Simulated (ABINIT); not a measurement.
# SiC (Moissanite 3C) (F-43m) in ABINIT: notebook

Aim: see how the results for SiC (Moissanite 3C) move with the level of theory and the settings. Levels: PBE, PBEsol. Tasks: single point.

Everything below comes from runs of ABINIT 10.8.3 (patched build). Logs are shortened: lines on timing, memory, paths and dates and some standing lists are left out, and cuts for length are marked. The log counts tension as positive stress, the text compression.

**What was measured.**

From “Insight into the structural, elastic and electronic properties of a new orthorhombic 6O-SiC polytype”, 2020, pmc:7200658, for a bulk crystal of SiC: band gap 2.4 eV (indirect).

How close the calculation comes is told below.

## (1) Starting point

The structure is cubic, space group F-43m (No. 216). Conventional cell: a = 4.358 Å, b = 4.358 Å, c = 4.358 Å, α = 90.00°, β = 90.00°, γ = 90.00°. Si (site symmetry -43m) is surrounded by 4 C at 1.89 Å. Around C (site symmetry -43m) lie 4 Si at 1.89 Å.

## (2) Single point, PBE

File run.abi:

```
# Pseudopotentials
pp_dirpath "./"
pseudos "Si.GGA_PBE-JTH.xml, C.GGA_PBE-JTH.xml"

# Structure
acell 5.8233258895 5.8233258895 5.8233258895
rprim
     0.0000000000     0.7071067812     0.7071067812
     0.7071067812     0.0000000000     0.7071067812
     0.7071067812     0.7071067812     0.0000000000
ntypat 2
znucl 14 6
natom 2
typat 1 2
xcart
     0.0000000000     0.0000000000     0.0000000000
     3.2685000000     3.2685000000     3.2685000000 Angstrom

# Plane-wave basis
ecut 20.0
pawecutdg 40.0

# k points
kptopt 1
ngkpt 13 13 13
nshiftk 1
shiftk 0.0 0.0 0.0

# Exchange and correlation
ixc 11

# Bands and occupations
nband 8
occopt 3
tsmear 0.05 eV

# SCF cycle
nstep 100
tolvrs 1.0e-9

# Output
iomode 3
prtwf 0
prtden 0
prteig 0
prtebands 0
```

Potentials or basis: JTH PAW PBE v2.0.

Launch:

```
abinit run.abi > log 2>&1
```

run.abo:

```text
.Version 10.8.3 of ABINIT
 Symmetries : space group F-4 3 m (#216); Bravais cF (face-center cubic)
================================================================================
 Values of the parameters that define the memory need of the present run
     intxc =       0    ionmov =       0      iscf =      17    lmnmax =       8
     lnmax =       4     mgfft =      24  mpssoang =       2    mqgrid =    3001
     natom =       2  nloc_mem =       2    nspden =       1   nspinor =       1
    nsppol =       1      nsym =      24    n1xccc =       1    ntypat =       2
    occopt =       3   xclevel =       2
       mpw =         608          nfft =       13824          nkpt =          84
 PAW method is used; the additional fine FFT grid is defined by:
   mgfftf=        36    nfftf =     46656
================================================================================
================================================================================

--------------------------------------------------------------------------------
------------- Echo of variables that govern the present computation ------------
--------------------------------------------------------------------------------
 -outvars: echo values of preprocessed input variables --------
            acell      5.8233258895E+00  5.8233258895E+00  5.8233258895E+00 Bohr
              amu      2.80855000E+01  1.20110000E+01
             ecut      2.00000000E+01 Hartree
                       outvar_i_n : Printing only first  50 k-points.
              ixc          11
                       outvar_i_n : Printing only first  50 k-points.
         kptrlatt       13    0    0      0   13    0      0    0   13
          kptrlen      7.57032366E+01
            natom           2
            nband           8
            ngfft          24      24      24
          ngfftdg          36      36      36
             nkpt          84
            nstep         100
             nsym          24
           ntypat           2
                       prtocc : prtvol=0, do not print more k-points.
           occopt           3
        pawecutdg      4.00000000E+01 Hartree
         pawxcdev           0
           prtden           0
        prtebands           0
           prteig           0
            prtwf           0
            rprim      0.0000000000E+00  7.0710678120E-01  7.0710678120E-01
                       7.0710678120E-01  0.0000000000E+00  7.0710678120E-01
                       7.0710678120E-01  7.0710678120E-01  0.0000000000E+00
          spgroup         216
           tolvrs      1.00000000E-09
           tsmear      1.83746611E-03 Hartree
            typat      1  2
           useylm           1
                       outvars : Printing only first  50 k-points.
           xangst      0.0000000000E+00  0.0000000000E+00  0.0000000000E+00
                       3.2684999978E+00  3.2684999978E+00  3.2684999978E+00
            xcart      0.0000000000E+00  0.0000000000E+00  0.0000000000E+00
                       6.1765698384E+00  6.1765698384E+00  6.1765698384E+00
             xred      0.0000000000E+00  0.0000000000E+00  0.0000000000E+00
                       7.5000000000E-01  7.5000000000E-01  7.5000000000E-01
            znucl       14.00000    6.00000

================================================================================

 chkinp: Checking input parameters for consistency.

================================================================================
== DATASET  1 ==================================================================

--- !DatasetInfo
iteration_state: {dtset: 1, }
dimensions: {natom: 2, nkpt: 84, mband: 8, nsppol: 1, nspinor: 1, nspden: 1, mpw: 608, }
cutoff_energies: {ecut:  20.0, pawecutdg:  40.0, }
electrons: {nelect:   8.00000000E+00, charge:   0.00000000E+00, occopt:   3.00000000E+00, tsmear:   1.83746611E-03, }
meta: {optdriver: 0, ionmov: 0, optcell: 0, iscf: 17, paral_kgb: 0, }
...

 Exchange-correlation functional for the present dataset will be:
  GGA: Perdew-Burke-Ernzerhof functional - ixc=11
  J.P.Perdew, K.Burke, M.Ernzerhof, PRL 77, 3865 (1996)

 Real(R)+Recip(G) space primitive vectors, cartesian coordinates (Bohr,Bohr^-1):
 R(1)=  0.0000000  4.1177132  4.1177132  G(1)= -0.1214266  0.1214266  0.1214266
 R(2)=  4.1177132  0.0000000  4.1177132  G(2)=  0.1214266 -0.1214266  0.1214266
 R(3)=  4.1177132  4.1177132  0.0000000  G(3)=  0.1214266  0.1214266 -0.1214266
 Unit cell volume ucvol=  1.3963629E+02 bohr^3
 Angles (23,13,12)=  6.00000000E+01  6.00000000E+01  6.00000000E+01 degrees

 Coarse grid specifications (used for wave-functions):

 getcut: wavevector=  0.0000  0.0000  0.0000  ngfft=  24  24  24
         ecut(hartree)=     20.000   => boxcut(ratio)=   2.04720

 Fine grid specifications (used for densities):

 getcut: wavevector=  0.0000  0.0000  0.0000  ngfft=  36  36  36
         ecut(hartree)=     40.000   => boxcut(ratio)=   2.17138

--- Pseudopotential description ------------------------------------------------
- pspini: atom type   1  psp file is ./Si.GGA_PBE-JTH.xml
 Pseudopotential format is: paw10
 basis_size (lnmax)=  4 (lmn_size=  8), orbitals=   0   0   1   1
 Spheres core radius: rc_sph= 1.90944987
 Shapefunction is BESSEL type: shapef(r,l)=aa(1,l)*jl(q(1,l)*r)+aa(2,l)*jl(q(2,l)*r)
 Radius for shape functions =  1.60149249
 Compensation charge density is not taken into account in XC energy/potential

- pspini: atom type   2  psp file is ./C.GGA_PBE-JTH.xml
 Pseudopotential format is: paw10
 basis_size (lnmax)=  4 (lmn_size=  8), orbitals=   0   0   1   1
 Spheres core radius: rc_sph= 1.50736703
 Shapefunction is SIN type: shapef(r)=[sin(pi*r/rshp)/(pi*r/rshp)]**2
 Radius for shape functions =  1.30052589
 Compensation charge density is not taken into account in XC energy/potential

   7.28524040E+01                                ecore*ucvol(ha*bohr**3)
--------------------------------------------------------------------------------

================================================================================

--- !BeginCycle
iteration_state: {dtset: 1, }
solver: {iscf: 17, nstep: 100, nline: 4, wfoptalg: 10, }
tolerances: {tolvrs: 1.00E-09, }
...

     iter   Etot(hartree)      deltaE(h)  residm     nres2
 ETOT  1  -9.7627335502317    -9.763E+00 7.193E-01 2.424E+01
 ETOT  2  -9.7513170453661     1.142E-02 3.033E-02 3.007E+00
 ETOT  3  -9.7488011086615     2.516E-03 1.510E-02 5.000E-01
 ETOT  4  -9.7488044293418    -3.321E-06 1.670E-03 4.686E-03
 ETOT  5  -9.7487926310909     1.180E-05 1.584E-03 6.003E-04
 ETOT  6  -9.7487976953735    -5.064E-06 1.465E-03 2.459E-05
 ETOT  7  -9.7487974043434     2.910E-07 7.006E-04 1.143E-06
 ETOT  8  -9.7487974211900    -1.685E-08 4.121E-04 7.363E-08
 ETOT  9  -9.7487974243263    -3.136E-09 1.551E-04 3.202E-08
 ETOT 10  -9.7487974249442    -6.178E-10 8.157E-05 1.690E-09
 ETOT 11  -9.7487974251303    -1.861E-10 2.931E-05 1.803E-10

 At SCF step   11       nres2   =  1.80E-10 < tolvrs=  1.00E-09 =>converged.

 Cartesian components of stress tensor (hartree/bohr^3)
  sigma(1 1)= -9.45156777E-05  sigma(3 2)=  0.00000000E+00
  sigma(2 2)= -9.45156777E-05  sigma(3 1)=  0.00000000E+00
  sigma(3 3)= -9.45156777E-05  sigma(2 1)=  0.00000000E+00

--- !ResultsGS
iteration_state: {dtset: 1, }
comment   : Summary of ground state results
lattice_vectors:
- [  0.0000000,   4.1177132,   4.1177132, ]
- [  4.1177132,   0.0000000,   4.1177132, ]
- [  4.1177132,   4.1177132,   0.0000000, ]
lattice_lengths: [   5.82333,    5.82333,    5.82333, ]
lattice_angles: [ 60.000,  60.000,  60.000, ] # degrees, (23, 13, 12)
lattice_volume:   1.3963629E+02
convergence: {deltae: -1.861E-10, res2:  1.803E-10, residm:  2.931E-05, diffor: null, }
etotal    :  -9.74879743E+00
entropy   :   0.00000000E+00
fermie    :   3.11812948E-01
cartesian_stress_tensor: # hartree/bohr^3
- [ -9.45156777E-05,   0.00000000E+00,   0.00000000E+00, ]
- [  0.00000000E+00,  -9.45156777E-05,   0.00000000E+00, ]
- [  0.00000000E+00,   0.00000000E+00,  -9.45156777E-05, ]
pressure_GPa:   2.7807E+00
xred      :
- [  0.0000E+00,   0.0000E+00,   0.0000E+00, Si]
- [  7.5000E-01,   7.5000E-01,   7.5000E-01,  C]
cartesian_forces: # hartree/bohr
- [ -8.17397022E-30,  -8.17397022E-30,  -8.17397022E-30, ]
- [  8.17397022E-30,   8.17397022E-30,   8.17397022E-30, ]
force_length_stats: {min:   1.41577317E-29, max:   1.41577317E-29, mean:   1.41577317E-29, }
...

 Integrated electronic density in atomic spheres:
 ------------------------------------------------
 Atom  Sphere_radius  Integrated_density
    1        1.90945          1.69148629
    2        1.50737          2.56291827

================================================================================

 ----iterations are completed or convergence reached----

 Mean square residual over all n,k,spin=   82.366E-09; max=  29.313E-06
 reduced coordinates (array xred) for    2 atoms
       0.000000000000      0.000000000000      0.000000000000
       0.750000000000      0.750000000000      0.750000000000
 rms dE/dt=  9.5199E-29; max dE/dt=  0.0000E+00; dE/dt below (all hartree)
    1       0.000000000000      0.000000000000      0.000000000000
    2      -0.000000000000     -0.000000000000     -0.000000000000

 cartesian coordinates (angstrom) at end:
    1      0.00000000000000     0.00000000000000     0.00000000000000
    2      3.26849999781708     3.26849999781708     3.26849999781708

 cartesian forces (hartree/bohr) at end:
    1     -0.00000000000000    -0.00000000000000    -0.00000000000000
    2      0.00000000000000     0.00000000000000     0.00000000000000
 frms,max,avg= 8.1739702E-30 8.1739702E-30   0.000E+00  0.000E+00  0.000E+00 h/b

 cartesian forces (eV/Angstrom) at end:
    1     -0.00000000000000    -0.00000000000000    -0.00000000000000
    2      0.00000000000000     0.00000000000000     0.00000000000000
 frms,max,avg= 4.2032245E-28 4.2032245E-28   0.000E+00  0.000E+00  0.000E+00 e/A
 length scales=  5.823325889500  5.823325889500  5.823325889500 bohr
              =  3.081571350294  3.081571350294  3.081571350294 angstroms
 Fermi (or HOMO) energy (hartree) =   0.31181   Average Vxc (hartree)=  -0.42068
 Eigenvalues (hartree) for nkpt=  84  k points:
 kpt#   1, nband=  8, wtk=  0.00046, kpt=  0.0000  0.0000  0.0000 (reduced coord)
  -0.28224    0.28487    0.28487    0.28487    0.51212    0.55206    0.55206    0.55206
      occupation numbers for kpt#   1
   2.00000    2.00000    2.00000    2.00000    0.00000    0.00000    0.00000    0.00000
 prteigrs : prtvol=0 or 1, do not print more k-points.

--- !EnergyTerms
iteration_state     : {dtset: 1, }
comment             : Components of total free energy in Hartree
kinetic             :  5.07448876679398E+00
hartree             :  1.17243601106564E+00
xc                  : -4.62220455502397E+00
Ewald energy        : -1.04656108845035E+01
psp_core            :  5.21729747846813E-01
local_psp           : -4.02192541194346E+00
PAW spherical_terms :  2.59229143841282E+00
internal            : -9.74879488735170E+00
'-kT*entropy'       : -2.74758486636882E-10
total_energy        : -9.74879488762646E+00
total_energy_eV     : -2.65278223120049E+02
...

--- !EnergyTermsDC
iteration_state     : {dtset: 1, }
comment             : '"Double-counting" decomposition of free energy'
band_energy         :  5.39575507019779E-01
Ewald energy        : -1.04656108845035E+01
psp_core            :  5.21729747846813E-01
xc_dc               : -1.75507033638827E+00
PAW spherical_terms :  1.41057854116972E+00
internal            : -9.74879742485550E+00
'-kT*entropy'       : -2.74758486636882E-10
total_energy_dc     : -9.74879742513026E+00
total_energy_dc_eV  : -2.65278292169044E+02
...

--- !EnergyTermsWithPAWCore
iteration_state     : {dtset: 1, }
comment             : 'Components of total free energy, including PAW core contributions'
Total energy        : -3.28154873642980E+02
Total energy DC     : -3.28154876180484E+02
Total energy (eV)   : -8.92954901520022E+03
Total energy DC (eV): -8.92954908424922E+03
...

 Cartesian components of stress tensor (hartree/bohr^3)
  sigma(1 1)= -9.45156777E-05  sigma(3 2)=  0.00000000E+00
  sigma(2 2)= -9.45156777E-05  sigma(3 1)=  0.00000000E+00
  sigma(3 3)= -9.45156777E-05  sigma(2 1)=  0.00000000E+00

-Cartesian components of stress tensor (GPa)         [Pressure=  2.7807E+00 GPa]
- sigma(1 1)= -2.78074724E+00  sigma(3 2)=  0.00000000E+00
- sigma(2 2)= -2.78074724E+00  sigma(3 1)=  0.00000000E+00
- sigma(3 3)= -2.78074724E+00  sigma(2 1)=  0.00000000E+00

== END DATASET(S) ==============================================================
================================================================================

 -outvars: echo values of variables after computation  --------
            acell      5.8233258895E+00  5.8233258895E+00  5.8233258895E+00 Bohr
           etotal     -9.7487974251E+00
            fcart     -8.1739702221E-30 -8.1739702221E-30 -8.1739702221E-30
                       8.1739702221E-30  8.1739702221E-30  8.1739702221E-30
            rprim      0.0000000000E+00  7.0710678120E-01  7.0710678120E-01
                       7.0710678120E-01  0.0000000000E+00  7.0710678120E-01
                       7.0710678120E-01  7.0710678120E-01  0.0000000000E+00
           strten     -9.4515677744E-05 -9.4515677744E-05 -9.4515677744E-05
                       0.0000000000E+00  0.0000000000E+00  0.0000000000E+00
           xangst      0.0000000000E+00  0.0000000000E+00  0.0000000000E+00
                       3.2684999978E+00  3.2684999978E+00  3.2684999978E+00
             xred      0.0000000000E+00  0.0000000000E+00  0.0000000000E+00
                       7.5000000000E-01  7.5000000000E-01  7.5000000000E-01
 Calculation completed.
```

It took 13 s on 1 thread of Arm Neoverse V1, shared host; peak memory 0.12 GiB.

What came out:

* Free energy: -265.2783 eV
* Pressure: 2.8 GPa
* Band gap on the k mesh: 1.43 eV, indirect (least direct gap 4.61 eV)
* Valence electrons inside the program's atomic spheres: Si 1.69; C 2.56

Caveat: an odd mesh through Γ misses points on the zone boundary, where band edges often lie.

## (3) Single point, PBEsol

File run.abi:

```
pp_dirpath "./"
pseudos "Si.GGA_PBE-JTH.xml, C.GGA_PBE-JTH.xml"

acell 5.8233258895 5.8233258895 5.8233258895
rprim
     0.0000000000     0.7071067812     0.7071067812
     0.7071067812     0.0000000000     0.7071067812
     0.7071067812     0.7071067812     0.0000000000
ntypat 2
znucl 14 6
natom 2
typat 1 2
xred
     0.0000000000     0.0000000000     0.0000000000
     0.7500000000     0.7500000000     0.7500000000

ecut 544.227725 eV
pawecutdg 40.0

kptopt 1
ngkpt 6 6 6
nshiftk 1
shiftk 0.0 0.0 0.0

ixc -116133

nband 8
occopt 3
tsmear 0.05 eV

nstep 100
tolvrs 1.0e-9

iomode 3
prtwf 0
prteig 0
prtebands 0
enunit 2
prtden 1
prtvha 1
prtvclmb 1
prtpot 1
```

Potentials or basis: JTH PAW PBE v2.0.

Launch:

```
abinit run.abi > log 2>&1
```

Run time: 8 s. Hardware: 1 thread of Arm Neoverse V1, shared host; peak memory 0.12 GiB.

The run converged. Its results:

* Free energy: -264.7241 eV
* Pressure: -0.5 GPa
* Band gap on the k mesh: 1.23 eV, indirect (least direct gap 4.47 eV)
* Valence electrons inside the program's atomic spheres: Si 1.69; C 2.55

Levels at points of the mesh, in eV from the valence-band top:
| k point | band 2 | band 3 | band 4 | band 5 | band 6 | band 7 |
| --- | --- | --- | --- | --- | --- | --- |
| (0.00, 0.00, 0.00) | 0.00 | 0.00 | 0.00 | 6.14 | 7.21 | 7.21 |
| (0.50, 0.00, 0.00) | -8.63 | -1.07 | -1.07 | 5.36 | 7.15 | 7.15 |
| (0.50, 0.50, 0.00) | -7.87 | -3.24 | -3.24 | 1.23 | 4.20 | 14.02 |

Caveat: the PAW data sets were made with another functional, which shifts forces and pressure a little.

## (4) Against experiment

Step 2. The gap isn't set beside the deposited one, since this odd mesh misses points on the zone boundary.

Step 3. A measured gap of SiC is 2.4 eV (indirect; quoted in “Insight into the structural, elastic and electronic properties of a new orthorhombic 6O-SiC polytype”, 2020, pmc:7200658); the calculated 1.23 eV misses it by -1.17 eV. The value is that of PBEsol on a finite k mesh, which can miss the band edges, without temperature or zero-point motion. Semilocal functionals fall short of measured gaps as a rule.
